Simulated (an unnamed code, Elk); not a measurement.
ZrC: a sweep of one setting

```yaml
crystal:
  lattice:
    - [0.00000, 2.35021, 2.35021]
    - [2.35021, 0.00000, 2.35021]
    - [2.35021, 2.35021, 0.00000]
  atoms:
    - { symbol: Zr, position: [0.50000, 0.50000, 0.50000] }
    - { symbol: C, position: [0.00000, 0.00000, 0.00000] }
```

Atoms are numbered in the order listed.

Structure: COD 1562921, as refined from experiment and not relaxed.

Sphere radii of the base run: Zr 2.41, C 1.67 bohr.

Level of theory: Elk 11.2.3 with local patches, DFT, PBE, all-electron APW+lo, Dirac cores, scalar-relativistic bands.

Settings: a Γ-centred 11×11×11 k mesh, Fermi–Dirac smearing of 0.0272 eV, R·Kmax = 8 on the mean sphere radius, lmax = 10, no spin polarisation; the unnamed code's LAPW agrees with Elk's plain run of this crystal in finding no gap (where the two part, Elk's levels and gaps are left out). One setting is then changed at a time.

| rgkmax | free energy less the base's (meV/atom) | Zr1 1s below the Fermi level (eV) | charge in the sphere of Zr1 (e) | loops | basis size at Γ |
| --- | --- | --- | --- | --- | --- |
| 8.0 (base) | 0.0 | 17810.78 | 37.570 | 19 | 190 |
| 5 | 897 | 17810.92 | 37.513 | 18 | 80 |
| 9 | ? | 17810.79 | 37.570 | 19 | 280 |
| 4.5 | 1707 | 17811.21 | 37.460 | 17 | 48 |
| 5.5 | ? | 17810.84 | 37.542 | 18 | 80 |
| 7.5 | 9.2 | 17810.78 | 37.569 | 19 | 190 |

Task: Fill in "free energy less the base's (meV/atom)" for the row "9".

Result: -6.4.

Task: What belongs in the row "5.5", column "free energy less the base's (meV/atom)"?

Result: 446.

Wall time of the runs with 2 atoms in the input: unnamed code, 26 s. They ran on one thread of Arm Neoverse N1 or Arm Neoverse V2 (where recorded). Some hosts were shared with other jobs. The unnamed code was a development build.
